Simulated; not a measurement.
# Two states of MgCrF₆

```
Cr F Mg
1.0
     2.52623    1.45852    4.34782
    -2.52623    1.45852    4.34782
     0.00000   -2.91703    4.34783
Cr F Mg
1 6 1
Direct
  0.00000 0.00000 0.00000
  0.24500 0.65500 0.86000
  0.86000 0.24500 0.65500
  0.65500 0.86000 0.24500
  0.75500 0.34500 0.14000
  0.14000 0.75500 0.34500
  0.34500 0.14000 0.75500
  0.50000 0.50000 0.50000
```

Method: r2SCAN, with U_eff = 1.72 eV on Cr d (all-electron-ortho-atomic projectors); PAW, plane waves to 500 eV, 4×4×4 Γ-centred mesh, fermi-dirac occupations (width 0.1 eV), atoms fixed.

State A: no moments (no spin polarisation). State B: Cr1 up (collinear spin).

Which state is lower, and how do they differ?

State B is lower by 276.5 meV an atom at zero smearing; in free energy at this smearing B lies -259.7 meV an atom from A.

```csv
state,free energy (meV/atom),largest moment in a small sphere (μB),net moment (μB/cell),gap on mesh (eV),pressure (GPa),largest force (eV/Å)
A,259.7,0.00,0.00,metal,-0.3,0.68
B,0.0,1.67,2.00,1.22,0.3,0.60
```

Origin: a database entry at a rescaled volume. Caveats: the stability of the state was not judged; the Fermi level lies in a narrow band between gaps, which spin or distortion may split; the k mesh is coarse if the cell is a metal.

Of two timed runs behind this (inputs of 8 atoms), the shorter took 1.8 min of wall time and the longer 4.4 min, on one thread (processor not recorded). The program was a development build.
